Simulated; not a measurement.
# Si (R-3): single point with PBE0

Aim: the single point of Si with PBE0.

All numbers are computed with an electronic-structure code; they aren't measurements. Logs are shortened: lines on timing, memory, paths and dates and some standing lists are left out, and cuts for length are marked.

### Step 1. Starting point

Symmetry: R-3, No. 148, trigonal system. The conventional cell has a = 9.426 Å, b = 9.426 Å, c = 5.652 Å, α = 90.00°, β = 90.00°, γ = 120.00°. Around Si (site symmetry 1) lie 4 Si at 2.34 to 2.38 Å. Si (site symmetry 3) has 4 Si at 2.38 to 2.41 Å as nearest neighbours.

This isn't the form of Si at room conditions, which is diamond.

### Step 2. Single point, PBE0

Input file input:

```
crystal:
  lattice:
    - [4.7132352766, 2.7211876557, 1.8839989006]
    - [-4.7132352766, 2.7211876557, 1.8839989006]
    - [0.0, -5.4423753114, 1.8839989006]
  atoms:
    - { symbol: Si, position: [0.5187605, 0.01710242, 0.71491061] }
    - { symbol: Si, position: [0.28715485, 0.28715485, 0.28715485] }
    - { symbol: Si, position: [0.71491061, 0.5187605, 0.01710242] }
    - { symbol: Si, position: [0.4812395, 0.98289758, 0.28508939] }
    - { symbol: Si, position: [0.28508939, 0.4812395, 0.98289758] }
    - { symbol: Si, position: [0.71284515, 0.71284515, 0.71284515] }
    - { symbol: Si, position: [0.98289758, 0.28508939, 0.4812395] }
    - { symbol: Si, position: [0.01710242, 0.71491061, 0.5187605] }
hamiltonian:
  xc: pbe0
  pseudopotentials: { kind: paw }
kpoints:
  mp_grid: { grid: [4, 4, 4] }
scf:
  occupations: { method: fermi_dirac, width: 0.05 }
output:
  forces: true
  stress: true
  eigenvalues: true
```

Potentials or basis: built-in PAW.

What it wrote:

```text
Warning: output.stress: scf.convergence.dr2_threshold = 1e-7 eV (the SCF's general default) is looser than the 8e-10 eV advised for a printed stress (1e-10 eV for each atom of the cell: 8). What an SCF threshold leaves in a stress goes as its square root, and in the free energy as the threshold itself, and one threshold admits the most on a small cell: of the crystals measured, under no hybrid functional and no lock of the moments, on runs that ended without the residual-converged pass, on stresses that held no estimate of that error, the worst erred by over 100 MPa in a component at 1e-7 eV an atom and by under 5 at 1e-10. Set scf.convergence.dr2_threshold to 8e-10 eV or tighter. The threshold is an SCF's pass mark: one that does not reach it within its budget of iterations ends unconverged, or closes short of it on a stop that the run arms, and scf.convergence.dr2_threshold's page says what that costs each kind of run
Warning: output.stress: scf.exx.energy_threshold = 1e-6 eV is looser than the 8e-8 eV advised for a stress under a hybrid functional (1e-8 eV for each atom of the cell: 8). Every SCF of the exchange loop can meet its threshold on dr2 while the loop round them stops early: no threshold on dr2 bounds what that leaves in the stress. Set scf.exx.energy_threshold to 8e-8 eV or tighter. The threshold is the loop's pass mark: a loop that does not reach it within its budget of cycles ends unconverged, and scf.exx.energy_threshold's page has the law
GPUs: using 1 of 1 available (devices: 1).
Engine: dft, x86_64-unknown-linux-gnu
Pseudopotentials: kind: paw
Pseudopotential: Si, paw, valence charge 4, recommended cutoff 420 eV (normal), Si.paw
Functional definition: PBE0
  parameter a = 0.25
  parameter kappa = 0.804
  parameter beta = 0.06672455060314922
  exchange = (1 - a)*pbe_x(kappa = kappa, mu = beta*pi^2/3) + a*exact_x
  correlation = pbe_c(beta = beta)
device memory: the entry about to start is reckoned to put 1.0 GiB on a device that reports 67.9 GiB free (of which the cap on the GPU budget leaves the run 18.0 GiB)
GPU FFT provider: cuFFT
GPU libraries: cuBLAS 13.8.2, cuFFT 12.4.0, cuSOLVER 12.3.4
Crystal: 8 atoms, lattice volume = 144.980 Å³
Basis set: ecut = 420 eV, 2851 PW (Γ), exchange–correlation on 80×80×80 points (8 copies of the dense FFT grid, shifted against one another)
Bands: 24, of which v1, the nominal top of the filled ones, is band 16 counted from 1 (15 counted from 0)
Symmetry: 6 space group operations
Space group: R-3 (ITA 148), of the structure as read, at distance tolerance 5.3e-5 Å
k-points: 14 of 64
Non-local potential: Si, projectors of the file, l = 0: 2, l = 1: 2, l = 2: 2
PAW form: soft (Blöchl's): semilocal exchange-correlation on the pseudo side does not see the compensation charge
PAW frozen core: Si, regenerated for the run's functional, and the local potential with it (the file was generated under x = pbe(κ = 0.804, μ = 0.2195149727645171), c = pbe(β = 0.06672455060314922))
PAW one-centre angular grid: Si, 110 points (default); XC on 64 Gauss nodes
Initial density: superposition of atomic densities (neutral atoms: chi_scale 0, normalization atom), corrected by the library's trained network
Initial wavefunctions: pseudopotential atomic-orbital guess
GPU buffer pool allocated for 64000 grid points (all kernels)
GPU transforms: local potential and band sums: pruned to the plane-wave sphere, on 40×40×40
Functional: x = pbe(κ = 0.804, μ = 0.2195149727645171), c = pbe(β = 0.06672455060314922), warm-up for x = 0.75 pbe(κ = 0.804, μ = 0.2195149727645171) + 0.25 exact, c = pbe(β = 0.06672455060314922)
SCF iter   1: F=—  HF=-5085.186939 eV  |F-HF|=—  |Δ(HF+E_count)|=         —  Δρ=2.27e-3  dr2=8.28e-3  ethr=1.77e-3  ⟨swp⟩=11.6  Hψ=2006  notcnv=0
preconditioner: auto → none  [insulator: Δε(μ)=0.162 eV  Ē_g=7.777 eV  σ=0.050 eV  W_gap=0.56  n_scr=18 (ndim 8)  ℏωp=17.4 eV  f_vac=0.000  D(μ)=0.51/eV (n_scr^D=0)]
SCF iter   2: F=—  HF=-5085.187147 eV  |F-HF|=—  |Δ(HF+E_count)|=   2.08e-4  Δρ=1.06e-3  dr2=1.37e-3  ethr=2.59e-5  ⟨swp⟩=4.2  Hψ=901  notcnv=0  defer=1
SCF iter   3: F=—  HF=-5085.187347 eV  |F-HF|=—  |Δ(HF+E_count)|=   2.00e-4  Δρ=4.64e-4  dr2=2.55e-4  ethr=4.29e-6  ⟨swp⟩=3.0  Hψ=640  notcnv=0
iter 4 solved again at ethr=2.82e-8 eV; its pass at ethr=7.98e-7 eV (dr2=9.04e-6 eV) is discarded
SCF iter   4: F=—  HF=-5085.187433 eV  |F-HF|=—  |Δ(HF+E_count)|=   8.64e-5  Δρ=7.89e-5  dr2=1.15e-5  ethr=2.82e-8  ⟨swp⟩=4.0  Hψ=1481  notcnv=0
eigensolver tolerance schedule calibrated: the retry pair's looser diagonalisation under-reported the residual by θ = 0.22 (0.15/decade); ethr = c·dr2/N_el runs at the constant in force after the calibration composes with the one it found (an armed cap, an earlier calibration), c = 4.4e-2
SCF iter   5: F=—  HF=-5085.187436 eV  |F-HF|=—  |Δ(HF+E_count)|=   2.44e-6  Δρ=3.18e-5  dr2=2.47e-6  ethr=1.61e-8  ⟨swp⟩=3.5  Hψ=771  notcnv=0
SCF iter   6: F=—  HF=-5085.187436 eV  |F-HF|=—  |Δ(HF+E_count)|=   1.78e-7  Δρ=8.89e-6  dr2=8.09e-8  ethr=3.44e-9  ⟨swp⟩=3.1  Hψ=735  notcnv=0
SCF iter   7: F=—  HF=-5085.187436 eV  |F-HF|=—  |Δ(HF+E_count)|=   5.90e-8  Δρ=1.99e-6  dr2=3.65e-9  ethr=1.13e-10  ⟨swp⟩=3.9  Hψ=823  notcnv=0
SCF iter   8: F=-5085.187436 eV  HF=-5085.187436 eV  |F-HF|=2.82e-11  |Δ(HF+E_count)|=   4.18e-9  Δρ=3.10e-7  dr2=1.91e-10  ethr=5.08e-12  ⟨swp⟩=3.4  Hψ=797  notcnv=0
SCF 1 converged in 8 iterations: F = -5085.187436 eV  dr2 = 1.91e-10
[... 47 lines left out ...]
SCF iter   4: F=—  HF=-5090.258570 eV  |F-HF|=—  |Δ(HF+E_count)|=   1.64e-7  Δρ=5.71e-6  dr2=2.47e-7  ethr=3.93e-10  ⟨swp⟩=3.6  Hψ=774  notcnv=0
SCF iter   5: F=—  HF=-5090.258571 eV  |F-HF|=—  |Δ(HF+E_count)|=   1.76e-6  Δρ=3.53e-6  dr2=2.40e-8  ethr=3.98e-11  ⟨swp⟩=5.9  Hψ=1251  notcnv=0  defer=1
SCF iter   6: F=—  HF=-5090.258571 eV  |F-HF|=—  |Δ(HF+E_count)|=   4.93e-9  Δρ=9.34e-7  dr2=9.71e-9  ethr=2.18e-11  ⟨swp⟩=3.1  Hψ=739  notcnv=0
SCF iter   7: F=—  HF=-5090.258571 eV  |F-HF|=—  |Δ(HF+E_count)|=  6.80e-10  Δρ=2.33e-7  dr2=7.44e-9  ethr=2.94e-12  ⟨swp⟩=3.0  Hψ=736  notcnv=0
Mixer restart at iter 7: flushing history
SCF iter   8: F=—  HF=-5090.258571 eV  |F-HF|=—  |Δ(HF+E_count)|=   4.38e-8  Δρ=8.75e-7  dr2=1.83e-9  ethr=1.00e-12  ⟨swp⟩=5.0  Hψ=1085  notcnv=0
SCF iter   9: F=-5090.258571 eV  HF=-5090.258571 eV  |F-HF|=2.10e-10  |Δ(HF+E_count)|=   1.67e-9  Δρ=3.93e-7  dr2=3.35e-10  ethr=1.00e-12  ⟨swp⟩=4.1  Hψ=897  notcnv=0
SCF 4 converged in 9 iterations: F = -5090.258571 eV  dr2 = 3.35e-10
  Residual-converged pass: ⟨swp⟩=3.0  Hψ=666  notcnv=0  max |occ|·‖R‖ = 2.5e-7 eV (tolerance 2.7e-7 eV)  dr2=3.35e-10  dr2_onsite=3.88e-12  max |Δocc| = 1.7e-16
hybrid outer 3: dexx = +5.819e-6 eV, tail = 3.47e-6 eV, Δε = 2.42e-3 eV (about 1.70e-5 eV left of the loop's levels), ΔF = 2.07e-3 eV/Å (tail 1.05e-3)
GPU FFT provider: cuFFT
GPU libraries: cuBLAS 13.8.2, cuFFT 12.4.0, cuSOLVER 12.3.4
GPU buffer pool allocated for 64000 grid points (all kernels)
GPU transforms: local potential and band sums: pruned to the plane-wave sphere, on 40×40×40
Exchange kernel: α = 0.2500, full range, Wigner–Seitz truncation, v(0) = 15310.0582 eV·Å³, q-mesh 4×4×4, nearest image of the exchange supercell L = 22.61 Å, pair-density grid 24×24×24, without the augmentation charges, whose exchange is taken in its separable form by FFT convolution over the k-point mesh (sized by the pseudopotential files, 32×32×32 at the most), smooth part of the exact exchange by density-matrix convolution in up to 2.38 GiB of GPU memory as planned if the GPU has room (build and FFT work areas not counted)
Frozen-core exchange: fock
SCF iter   1: F=—  HF=-5090.258571 eV  |F-HF|=—  |Δ(HF+E_count)|=         —  Δρ=4.44e-7  dr2=4.49e-10  ethr=2.40e-11  ⟨swp⟩=10.9  Hψ=1137  notcnv=0
SCF iter   2: F=-5090.258571 eV  HF=-5090.258571 eV  |F-HF|=1.91e-11  |Δ(HF+E_count)|=  1.27e-10  Δρ=1.99e-7  dr2=5.09e-11  ethr=1.00e-12  ⟨swp⟩=3.0  Hψ=708  notcnv=0
SCF 5 converged in 2 iterations: F = -5090.258571 eV  dr2 = 5.09e-11
  Residual-converged pass: ⟨swp⟩=3.0  Hψ=780  notcnv=0  max |occ|·‖R‖ = 2.0e-7 eV (tolerance 2.7e-7 eV)  dr2=5.24e-11  dr2_onsite=9.60e-13  max |Δocc| = 4.4e-16
hybrid outer 4: dexx = +4.484e-11 eV, tail = 1.04e-10 eV, Δε = 1.07e-5 eV (about 4.06e-6 eV left of the loop's levels), ΔF = 1.57e-5 eV/Å (tail 1.71e-5)
hybrid SCF converged: 4 outer / 20 inner (+8 warm-up), last move |dexx| = 4.48e-11 eV, tail = 1.04e-10 eV
Stability not checked: this state was not tested for a lower state beside it, because the functional holds exact exchange (a hybrid, or Hartree-Fock), whose exchange loop this test does not read (fock_operator; see scf.lower_state_search)
Free energy (F): -5090.258571 eV
Frozen-core exchange: fock
Harris-Foulkes:  -5090.258571 eV  (|F-HF|=1.91e-11)
Internal energy: -5090.258559 eV  (E = F + TS)
E sigma→0 (E₀):  -5090.258565 eV
Entropy (-TS):   -0.000013 eV (-0.002 meV/atom)
Fermi energy:    7.557654 eV
--- Per-component energies (eV) ---
  E_band       = 32.050290
  E_kinetic    = 323.007901
  E_local      = -139.711105  (includes V_loc(G=0)·N_el)
  E_nonlocal   = 201.126342
  E_hartree    = 40.389535
  E_xc         = -342.962416
  E_vxc        = -292.858184  (∫ρ·V_xc dr)
  E_exx        = -57.146963  (= α·E_x^exact, valence–valence)
  E_paw        = -4147.527145  (= ΣΔE_a)
  E_vpaw       = -25.999849  (= ΣTr[D̂ρ^β])
  E_aug_tail   = 0.000049  (compensation charges beyond the density's cutoff)
  E_ewald      = -966.981866
  E_core_change = -0.452891  (= ΣΔE_core)
  E_smearing   = -0.000013  (= −TS)
  E_closure    = 0.000000  (closes the sum)
  Σ components = -5090.258571   (vs F -5090.258571, Δ=9.09e-13)
--- Forces (eV/Å), atoms counted from 1 ---
  atom   1  Si     0.00544370     0.03244387     0.00809683
  atom   2  Si     0.00000000    -0.00000000     0.08348625
  atom   3  Si    -0.03081907    -0.01150755     0.00809683
  atom   4  Si    -0.00544370    -0.03244387    -0.00809683
  atom   5  Si     0.03081907     0.01150755    -0.00809683
  atom   6  Si    -0.00000000     0.00000000    -0.08348625
  atom   7  Si    -0.02537537     0.02093632    -0.00809683
  atom   8  Si     0.02537537    -0.02093632     0.00809683
  max |Σ_I F_I| component: 2.26e-17 eV/Å
--- Stress (GPa, compression-positive) ---
       -1.159216       0.000000       0.000000
       -0.000000      -1.159216      -0.000000
        0.000000      -0.000000      -0.683876
  P = ⅓ Tr σ = -1.0008 GPa (-10.008 kbar)
--- Band table (eV; the first three rows and the last of 14) ---
  k-point 0: bands = ["-7.3185", "-2.3541", "-1.9281", "-1.9281", "-1.6411", "-0.3286", "-0.3286", "-0.1914", "1.5205", "1.5205", "2.1344", "2.5004", "2.5004", "5.4578", "5.4578", "6.0425", "9.9861", "10.2400", "10.2400", "12.4446", "12.4446", "13.1941", "13.4700", "13.4700"]
  k-point 1: bands = ["-6.9068", "-3.5893", "-2.7697", "-2.2513", "-1.8616", "-0.6348", "0.1078", "1.1069", "1.2805", "2.4657", "3.2878", "3.6639", "4.2122", "4.4534", "4.6041", "5.8302", "9.8906", "10.2423", "10.7035", "11.0375", "11.7229", "11.9274", "12.3694", "12.6959"]
  k-point 2: bands = ["-6.0144", "-5.1535", "-3.0930", "-2.5616", "-2.0184", "-0.9158", "1.0882", "1.3710", "2.1084", "2.3058", "4.2112", "4.2440", "4.9647", "5.1077", "5.4372", "5.8116", "8.0013", "9.0807", "10.2343", "10.4189", "10.4701", "10.8184", "12.0204", "12.7425"]
  k-point 13: bands = ["-4.6196", "-4.6196", "-4.3635", "-3.4358", "-2.8736", "-2.8736", "2.2718", "3.2759", "3.2759", "3.2793", "3.7393", "3.7393", "4.4050", "4.8695", "7.1343", "7.1343", "9.8381", "10.6843", "11.0231", "11.0231", "11.2230", "11.2230", "11.2635", "11.5289"]
```

Run time: 25 s. Hardware: 1 × NVIDIA H100 80GB HBM3 with 2 threads of AMD EPYC 7R13 (Zen 3), shared host; peak memory 2 GiB.

What came out:

| Item | Value |
| --- | --- |
| Free energy | -5090.2586 eV |
| Pressure | -1.0 GPa |
| Largest force | 0.083 eV/Å |
| Band gap on the k mesh | 0.87 eV, indirect (least direct gap 2.19 eV) |

Forces in eV/Å, atoms in the order of the input:
```
Si   0.005  0.032  0.008
Si   0.000  0.000  0.083
Si  -0.031 -0.012  0.008
Si  -0.005 -0.032 -0.008
Si   0.031  0.012 -0.008
Si   0.000  0.000 -0.083
Si  -0.025  0.021 -0.008
Si   0.025 -0.021  0.008
```

Caveat: the PAW data sets come from PBE, with cores solved anew for the run's functional, which leaves a small shift of forces and pressure; the thresholds are loose for stress.
